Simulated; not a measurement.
Runs of the program on TePt. Symmetry: R-3m, No. 166, trigonal system. Conventional cell: a = 3.963 Å, b = 3.963 Å, c = 19.983 Å, α = 90.00°, β = 90.00°, γ = 120.00°. Around Pt (site symmetry 3m) lie 3 Te at 2.59 Å and 3 Pt at 2.72 Å. Te (site symmetry 3m) has 3 Pt at 2.59 Å as nearest neighbours.

```tsv
task	level	potentials or basis	k mesh	cutoff (eV)	smearing	phonons	basis error allowed	mesh quality	gap on the mesh (eV)	V0 of scaled cells (Å³/atom)	B0 (GPa)
phonons	PBEsol	all-electron PAW datasets made for the crystal	8 × 8 × 8	290	fermi-dirac 0.05 eV	method dfpt	-	not flagged	none	-	-
equation of state	PBEsol	all-electron LAPW, scalar-relativistic	8 × 8 × 8	-	fermi-dirac 0.05 eV	-	0.002 eV/atom	not flagged	-	22.60	(a)
equation of state	LDA	all-electron LAPW, scalar-relativistic	8 × 8 × 8	-	fermi-dirac 0.05 eV	-	0.002 eV/atom	not flagged	-	(b)	140
single point	PBE	all-electron LAPW, scalar-relativistic	5 × 5 × 5	288	fermi-dirac 0.04 eV	-	0.002 eV/atom	coarse	none	-	-
equation of state	r2SCAN	all-electron LAPW, scalar-relativistic	8 × 8 × 8	-	fermi-dirac 0.05 eV	-	0.002 eV/atom	not flagged	-	23.11	125
```

Alike in all rows: no spin polarisation; cell as given.

Problem. Estimate the missing entries.

Solution. (a) 132; (b) 22.17.

Caveats: some runs use coarse meshes; the cell was scaled at fixed shape and fractional positions, which overstates the stiffness of a crystal with free parameters, most of all of layers and chains (some runs); a metal's response needs a denser mesh (some runs); the program warned that the printed levels may be off, so bands, gaps and densities of states are rough (some runs); the k mesh is thin for a metal, which can move the energy by tens of meV per atom (some runs).

A k mesh can miss the band edges, and the runs leave out spin-orbit coupling on Pt, Te.

A gap of «none» marks a metal or a gap under the smearing width.

The runs don't all hold the same shells in valence.

Wall time of the runs: PBE single point (4 atoms), 20 s; PBEsol equation of state (4 atoms), 4.5 min; LDA equation of state (4 atoms), 7.3 min; r2SCAN equation of state (4 atoms), 8.1 min; PBEsol phonon run, 37 min. They ran on 2 threads of various Arm Neoverse and Intel Xeon processors. Launch command of the longest: `dft run input.yaml --threads 2 --pin off --max-ram 6144MiB --backend cpu --events-out ev --progress --plain --runs-dir out`. Each time covers all that its run computed. The hosts were shared, so the times are rough. The program was a development build.
